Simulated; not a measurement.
# CuO (Tenorite) (C2/c): a series of runs

The runs below take CuO (Tenorite) through single point, equation of state, with r2SCAN.

Program: an electronic-structure code. These are calculated values, not measurements. Logs are shortened: lines on timing, memory, paths and dates and some standing lists are left out, and cuts for length are marked.

## (1) The crystal as given

It takes space group C2/c (No. 15, monoclinic). Conventional cell: a = 4.684 Å, b = 3.423 Å, c = 5.129 Å, α = 90.00°, β = 99.54°, γ = 90.00°. Around Cu (site symmetry -1) lie 4 O at 1.95 to 1.96 Å. O (site symmetry 2) has 4 Cu at 1.95 to 1.96 Å as nearest neighbours.

## (2) Single point, r2SCAN, 9.53 Å³/atom (volume scaled by 0.94)

input.yaml

```yaml
crystal:
  lattice:
    - [2.2940437287, -1.6763657078, 0.0]
    - [2.2940437287, 1.6763657078, 0.0]
    - [-0.8326750593, 0.0, 4.9546185987]
  atoms:
    - { symbol: Cu, position: [0.5, 0.0, 0.5] }
    - { symbol: Cu, position: [0.0, 0.5, 0.0] }
    - { symbol: O, position: [0.4184, 0.5816, 0.75] }
    - { symbol: O, position: [0.5816, 0.4184, 0.25] }
hamiltonian:
  xc: r2scan
  pseudopotentials: { kind: paw }
kpoints:
  mp_grid: { grid: [10, 10, 5] }
scf:
  occupations: { method: fermi_dirac, width: 0.05 }
output:
  forces: true
  stress: true
  eigenvalues: true
```

Potentials or basis: built-in PAW.

The run is started by

```sh
> dft run input.yaml --threads 2 --pin off --max-ram 5120MiB --backend cpu --events-out ev --progress --plain --runs-dir out
```

Output:

```text
Warning: RAYON_NUM_THREADS=2 ignored (pool sized by the plan → 2); use --threads N
Engine: dft, aarch64-unknown-linux-gnu
Pseudopotentials: kind: paw
Pseudopotential: Cu, paw, valence charge 19, recommended cutoff 500 eV (meta_gga), Cu.paw
Pseudopotential: O, paw, valence charge 6, recommended cutoff 500 eV (meta_gga), O.paw
Functional definition: r2SCAN
  parameter k0 = 0.174
  parameter k1 = 0.065
  parameter a1 = 4.9479
  exchange = r2scan_x(k0 = k0, k1 = k1, a1 = a1)
  correlation = r2scan_c
Crystal: 4 atoms, lattice volume = 38.108 Å³
Basis set: ecut = 500 eV, 951 PW (Γ), exchange–correlation on 96×96×160 points (64 copies of the dense FFT grid, shifted against one another)
Bands: 30, of which v1, the nominal top of the filled ones, is band 25 counted from 1 (24 counted from 0)
Symmetry: 4 space group operations
Space group: C2/c (ITA 15), of the structure as read, at distance tolerance 3.4e-5 Å
k-points: 141 of 500
Non-local potential: Cu, projectors of the file, l = 0: 3, l = 1: 2, l = 2: 3, l = 3: 1
Non-local potential: O, projectors of the file, l = 0: 2, l = 1: 2, l = 2: 1
PAW form: soft (Blöchl's): semilocal exchange-correlation on the pseudo side does not see the compensation charge
PAW frozen core: Cu, regenerated for the run's functional (the file was generated under x = pbe(κ = 0.804, μ = 0.2195149727645171), c = pbe(β = 0.06672455060314922))
PAW frozen core: O, regenerated for the run's functional (the file was generated under x = pbe(κ = 0.804, μ = 0.2195149727645171), c = pbe(β = 0.06672455060314922))
PAW one-centre angular grid: Cu, 590 points (default); XC on 160 Gauss nodes
PAW one-centre angular grid: O, 302 points (default); XC on 160 Gauss nodes
Initial density: superposition of atomic densities (neutral atoms: chi_scale 0, normalization atom), corrected by the library's trained network
Initial wavefunctions: pseudopotential atomic-orbital guess
Functional: x = r2scan, c = r2scan; τ floored in thin density (d = 2e-4 eV/Å³)
SCF iter   1: F=—  HF=-14397.095792 eV  |F-HF|=—  |Δ(HF+E_count)|=         —  Δρ=2.53e-2  dr2=1.24e-1  dr2_τ=9.57e-2  ethr=1.77e-3  ⟨swp⟩=5.6  Hψ=14634  notcnv=0
preconditioner: auto → Kerker (q_TF=auto, 2.855 Å⁻¹)  [metal: Δε(μ)=0.022 eV  Ē_g=12.598 eV  σ=0.050 eV  W_gap=0.11  n_scr=18 (ndim 8)  ℏωp=35.1 eV  f_vac=0.000  D(μ)=2.17/eV (n_scr^D=20)]
SCF iter   2: F=—  HF=-14397.116271 eV  |F-HF|=—  |Δ(HF+E_count)|=   2.05e-2  Δρ=9.09e-3  dr2=2.64e-2  dr2_τ=2.30e-3  ethr=2.47e-4  ⟨swp⟩=2.5  Hψ=8435  notcnv=0
SCF iter   3: F=—  HF=-14397.109027 eV  |F-HF|=—  |Δ(HF+E_count)|=   7.24e-3  Δρ=8.21e-3  dr2=1.47e-2  dr2_τ=7.44e-4  ethr=5.28e-5  ⟨swp⟩=2.3  Hψ=7670  notcnv=0
SCF iter   4: F=—  HF=-14397.107101 eV  |F-HF|=—  |Δ(HF+E_count)|=   1.93e-3  Δρ=3.55e-3  dr2=3.29e-3  dr2_τ=1.04e-4  ethr=2.93e-5  ⟨swp⟩=1.0  Hψ=4246  notcnv=0
SCF iter   5: F=—  HF=-14397.106519 eV  |F-HF|=—  |Δ(HF+E_count)|=   5.82e-4  Δρ=8.05e-4  dr2=2.45e-4  dr2_τ=1.29e-5  ethr=6.58e-6  ⟨swp⟩=2.8  Hψ=6724  notcnv=0
SCF iter   6: F=—  HF=-14397.106549 eV  |F-HF|=—  |Δ(HF+E_count)|=   2.94e-5  Δρ=2.21e-4  dr2=2.46e-5  dr2_τ=6.53e-7  ethr=4.90e-7  ⟨swp⟩=2.5  Hψ=6768  notcnv=0
SCF iter   7: F=—  HF=-14397.106546 eV  |F-HF|=—  |Δ(HF+E_count)|=   3.06e-6  Δρ=9.44e-5  dr2=2.37e-6  dr2_τ=1.28e-7  ethr=4.92e-8  ⟨swp⟩=2.0  Hψ=6203  notcnv=0
SCF iter   8: F=—  HF=-14397.106546 eV  |F-HF|=—  |Δ(HF+E_count)|=   1.56e-7  Δρ=2.39e-5  dr2=2.10e-7  dr2_τ=6.01e-9  ethr=4.74e-9  ⟨swp⟩=1.0  Hψ=4248  notcnv=0
SCF iter   9: F=-14397.106546 eV  HF=-14397.106546 eV  |F-HF|=3.40e-10  |Δ(HF+E_count)|=   1.48e-8  Δρ=6.53e-6  dr2=9.52e-9  dr2_τ=5.39e-10  ethr=2.00e-10  ⟨swp⟩=4.0  Hψ=14267  notcnv=0
SCF 1 converged in 9 iterations: F = -14397.106546 eV  dr2 = 9.52e-9
SCF converged after 9 iterations
Free energy (F): -14397.106546 eV
Harris-Foulkes:  -14397.106546 eV  (|F-HF|=3.40e-10)
Internal energy: -14397.088806 eV  (E = F + TS)
E sigma→0 (E₀):  -14397.097676 eV
Entropy (-TS):   -0.017740 eV (-4.435 meV/atom)
Fermi energy:    13.363216 eV
--- Per-component energies (eV) ---
  E_band       = -868.804459
  E_kinetic    = 948.266754
  E_local      = -9454.724885  (includes V_loc(G=0)·N_el)
  E_nonlocal   = 889.111596
  E_hartree    = 4112.863662
  E_xc         = -313.170393
  E_vxc        = -457.559751  (∫ρ·V_xc dr)
  E_paw        = -3673.480071  (= ΣΔE_a)
  E_vpaw       = -1050.008015  (= ΣTr[D̂ρ^β])
  E_aug_tail   = 0.002437  (compensation charges beyond the density's cutoff)
  E_vtau       = 30.373706  (kinetic-family band-sum trace: ∫τ·v_τ [+ j·A + Jᵃ·Aᵃ] dr)
  E_ewald      = -6905.291809
  E_core_change = -0.666098  (= ΣΔE_core)
  E_smearing   = -0.017740  (= −TS)
  E_closure    = 0.000000  (closes the sum)
  Σ components = -14397.106546   (vs F -14397.106546, Δ=0.00e0)
--- Forces (eV/Å), atoms counted from 1 ---
  atom   1  Cu     0.00000000     0.00000000     0.00000000
  atom   2  Cu     0.00000000     0.00000000     0.00000000
  atom   3  O      0.00000000    -0.06883195     0.00000000
  atom   4  O      0.00000000     0.06883195     0.00000000
  max |Σ_I F_I| component: 3.79e-29 eV/Å
--- Stress (GPa, compression-positive) ---
       11.685414       0.000000      -2.290643
        0.000000      10.565798       0.000000
       -2.290645       0.000000      12.620790
  P = ⅓ Tr σ = 11.6240 GPa (116.240 kbar)
--- Band table (eV; the first three rows and the last of 141) ---
  k-point 0: bands = ["-103.3838", "-103.3829", "-59.3589", "-59.3589", "-59.3366", "-59.3248", "-58.9392", "-58.9385", "-8.4145", "-6.9457", "4.2479", "7.0529", "7.4596", "9.5478", "9.6315", "9.6894", "9.8240", "9.8897", "10.1657", "10.2712", "10.5542", "10.7277", "10.8035", "11.3261", "13.5413", "14.3872", "15.6065", "19.9260", "22.4299", "27.6193"]
  k-point 1: bands = ["-103.3837", "-103.3830", "-59.3589", "-59.3589", "-59.3355", "-59.3259", "-58.9391", "-58.9386", "-8.2963", "-7.1149", "4.6613", "7.1453", "7.4983", "8.8366", "9.1445", "9.1627", "9.9494", "10.1181", "10.3800", "10.4018", "10.6425", "10.8559", "11.0832", "11.2190", "13.4992", "14.2137", "16.1445", "19.4149", "23.2277", "27.6303"]
  k-point 2: bands = ["-103.3835", "-103.3832", "-59.3588", "-59.3588", "-59.3326", "-59.3290", "-58.9389", "-58.9387", "-7.9692", "-7.5221", "5.7731", "7.2569", "7.3786", "7.5888", "8.6956", "8.7439", "10.1112", "10.1984", "10.4689", "10.5466", "10.6234", "10.8609", "11.3559", "11.4891", "13.4858", "13.8005", "17.2766", "18.4328", "24.9343", "26.8601"]
  k-point 140: bands = ["-103.3816", "-103.3814", "-59.3768", "-59.3751", "-59.3306", "-59.3282", "-58.9502", "-58.9490", "-6.8734", "-6.7600", "5.6501", "6.2058", "6.8829", "7.0323", "7.4429", "7.8365", "10.0318", "10.3501", "10.6371", "10.6527", "11.2516", "11.2748", "11.7122", "11.8489", "12.6570", "13.3657", "18.2683", "19.5452", "22.8766", "23.7437"]
```

Wall time 9.5 s (2 threads of Arm Neoverse V1, shared host); peak memory 0.52 GiB.

Results:

```yaml
Free_energy: -14397.1065 eV
Pressure: 11.6 GPa
Largest_force: 0.069 eV/Å
Band_gap_on_the_k_mesh: none (metal or under the smearing width)
```

Caveat: the run has no spin polarisation; semilocal functionals often make such compounds metallic where correlation or magnetic order opens a gap, which also shifts bond lengths; the PAW data sets come from PBE, with cores solved anew for the run's functional, which leaves a small shift of forces and pressure.

## (3) Single point, r2SCAN, 9.73 Å³/atom (volume scaled by 0.96)

Edit input.yaml of step 2 so:

```diff
@@ -2,5 +2,5 @@
   lattice:
-    - [2.2940437287, -1.6763657078, 0.0]
-    - [2.2940437287, 1.6763657078, 0.0]
-    - [-0.8326750593, 0.0, 4.9546185987]
+    - [2.3101994985, -1.6881714891, 0.0]
+    - [2.3101994985, 1.6881714891, 0.0]
+    - [-0.8385391614, 0.0, 4.9895114286]
   atoms:
```

Potentials or basis: built-in PAW.

The run is started by

```sh
> dft run input.yaml --threads 2 --pin off --max-ram 5120MiB --backend cpu --events-out ev --progress --plain --runs-dir out
```

Wall time 9.7 s (2 threads of Arm Neoverse V1, shared host); peak memory 0.52 GiB.

Results (log left out):

```yaml
Free_energy: -14397.1530 eV
Pressure: 6.8 GPa
Largest_force: 0.147 eV/Å
Band_gap_on_the_k_mesh: none (metal or under the smearing width)
```

Caveat: the run has no spin polarisation; semilocal functionals often make such compounds metallic where correlation or magnetic order opens a gap, which also shifts bond lengths; the PAW data sets come from PBE, with cores solved anew for the run's functional, which leaves a small shift of forces and pressure.

## (4) Single point, r2SCAN, 9.93 Å³/atom (volume scaled by 0.98)

Edit input.yaml of step 3 so:

```diff
@@ -2,5 +2,5 @@
   lattice:
-    - [2.3101994985, -1.6881714891, 0.0]
-    - [2.3101994985, 1.6881714891, 0.0]
-    - [-0.8385391614, 0.0, 4.9895114286]
+    - [2.3261324123, -1.699814419, 0.0]
+    - [2.3261324123, 1.699814419, 0.0]
+    - [-0.8443223728, 0.0, 5.0239229397]
   atoms:
```

The run is started by

```sh
> dft run input.yaml --threads 2 --pin off --max-ram 5120MiB --backend cpu --events-out ev --progress --plain --runs-dir out
```

It took 9.8 s on 2 threads of Arm Neoverse V1, shared host; peak memory 0.53 GiB.

It converged, with:

```yaml
Free_energy: -14397.1764 eV
Pressure: 2.5 GPa
Largest_force: 0.219 eV/Å
Band_gap_on_the_k_mesh: none (metal or under the smearing width)
```

Caveat: the run has no spin polarisation; semilocal functionals often make such compounds metallic where correlation or magnetic order opens a gap, which also shifts bond lengths; the PAW data sets come from PBE, with cores solved anew for the run's functional, which leaves a small shift of forces and pressure.

## (5) Single point, r2SCAN, 10.13 Å³/atom

Edit input.yaml of step 4 so:

```diff
@@ -2,5 +2,5 @@
   lattice:
-    - [2.3261324123, -1.699814419, 0.0]
-    - [2.3261324123, 1.699814419, 0.0]
-    - [-0.8443223728, 0.0, 5.0239229397]
+    - [2.34185, -1.7113, 0.0]
+    - [2.34185, 1.7113, 0.0]
+    - [-0.8500274268, 0.0, 5.0578693947]
   atoms:
```

The run is started by

```sh
> dft run input.yaml --threads 2 --pin off --max-ram 5120MiB --backend cpu --events-out ev --progress --plain --runs-dir out
```

It took 11 s on 2 threads of Arm Neoverse V1, shared host; peak memory 0.53 GiB.

Results (log left out):

```yaml
Free_energy: -14397.1794 eV
Pressure: -1.3 GPa
Largest_force: 0.285 eV/Å
Band_gap_on_the_k_mesh: none (metal or under the smearing width)
```

Caveat: the run has no spin polarisation; semilocal functionals often make such compounds metallic where correlation or magnetic order opens a gap, which also shifts bond lengths; the PAW data sets come from PBE, with cores solved anew for the run's functional, which leaves a small shift of forces and pressure.

## (6) Single point, r2SCAN, 10.34 Å³/atom (volume scaled by 1.02)

Edit input.yaml of step 5 so:

```diff
@@ -2,5 +2,5 @@
   lattice:
-    - [2.34185, -1.7113, 0.0]
-    - [2.34185, 1.7113, 0.0]
-    - [-0.8500274268, 0.0, 5.0578693947]
+    - [2.3573593924, -1.7226334429, 0.0]
+    - [2.3573593924, 1.7226334429, 0.0]
+    - [-0.8556569116, 0.0, 5.0913661947]
   atoms:
```

Potentials or basis: built-in PAW.

The run is started by

```sh
> dft run input.yaml --threads 2 --pin off --max-ram 5120MiB --backend cpu --events-out ev --progress --plain --runs-dir out
```

It took 12 s on 2 threads of Arm Neoverse V1, shared host; peak memory 0.54 GiB.

The run converged. Its results:

```yaml
Free_energy: -14397.1639 eV
Pressure: -4.7 GPa
Largest_force: 0.346 eV/Å
Band_gap_on_the_k_mesh: none (metal or under the smearing width)
```

Caveat: the run has no spin polarisation; semilocal functionals often make such compounds metallic where correlation or magnetic order opens a gap, which also shifts bond lengths; the PAW data sets come from PBE, with cores solved anew for the run's functional, which leaves a small shift of forces and pressure.

## (7) Single point, r2SCAN, 10.54 Å³/atom (volume scaled by 1.04)

Edit input.yaml of step 6 so:

```diff
@@ -2,5 +2,5 @@
   lattice:
-    - [2.3573593924, -1.7226334429, 0.0]
-    - [2.3573593924, 1.7226334429, 0.0]
-    - [-0.8556569116, 0.0, 5.0913661947]
+    - [2.3726673498, -1.7338196878, 0.0]
+    - [2.3726673498, 1.7338196878, 0.0]
+    - [-0.861213281, 0.0, 5.1244279405]
   atoms:
```

The run is started by

```sh
> dft run input.yaml --threads 2 --pin off --max-ram 5120MiB --backend cpu --events-out ev --progress --plain --runs-dir out
```

It took 12 s on 2 threads of Arm Neoverse V1, shared host; peak memory 0.54 GiB.

Results (log left out):

- Free energy: -14397.1321 eV
- Pressure: -7.8 GPa
- Largest force: 0.402 eV/Å
- Band gap on the k mesh: none (metal or under the smearing width)

Caveat: the run has no spin polarisation; semilocal functionals often make such compounds metallic where correlation or magnetic order opens a gap, which also shifts bond lengths; the PAW data sets come from PBE, with cores solved anew for the run's functional, which leaves a small shift of forces and pressure.

## (8) Single point, r2SCAN, 10.74 Å³/atom (volume scaled by 1.06)

Edit input.yaml of step 7 so:

```diff
@@ -2,5 +2,5 @@
   lattice:
-    - [2.3726673498, -1.7338196878, 0.0]
-    - [2.3726673498, 1.7338196878, 0.0]
-    - [-0.861213281, 0.0, 5.1244279405]
+    - [2.3877802882, -1.744863423, 0.0]
+    - [2.3877802882, 1.744863423, 0.0]
+    - [-0.8666988638, 0.0, 5.157068489]
   atoms:
```

The run is started by

```sh
> dft run input.yaml --threads 2 --pin off --max-ram 5120MiB --backend cpu --events-out ev --progress --plain --runs-dir out
```

Run time: 12 s. Hardware: 2 threads of Arm Neoverse V1, shared host; peak memory 0.54 GiB.

The run converged. Its results:

- Free energy: -14397.0857 eV
- Pressure: -10.5 GPa
- Largest force: 0.453 eV/Å
- Band gap on the k mesh: none (metal or under the smearing width)

Caveat: the run has no spin polarisation; semilocal functionals often make such compounds metallic where correlation or magnetic order opens a gap, which also shifts bond lengths; the PAW data sets come from PBE, with cores solved anew for the run's functional, which leaves a small shift of forces and pressure.

## (9) Equation of state, r2SCAN

Potentials or basis: built-in PAW.

No new run: the results of the series are fitted here.

What came out:

- Equilibrium volume: 10.06 Å³/atom
- Bulk modulus at fixed shape and positions: 187 GPa
- Pressure derivative of the bulk modulus: 4.6

Energy against volume, from the lowest point:
| volume (Å³/atom) | energy (meV/atom) |
| --- | --- |
| 9.527 | 18.20 |
| 9.730 | 6.59 |
| 9.932 | 0.73 |
| 10.135 | 0.00 |
| 10.338 | 3.85 |
| 10.540 | 11.80 |
| 10.743 | 23.41 |

Caveat: the cell was scaled at fixed shape and fractional positions, which overstates the stiffness of a crystal with free parameters, most of all of layers and chains; the PAW data sets were made with another functional, which shifts forces and pressure a little; the run has no spin polarisation.
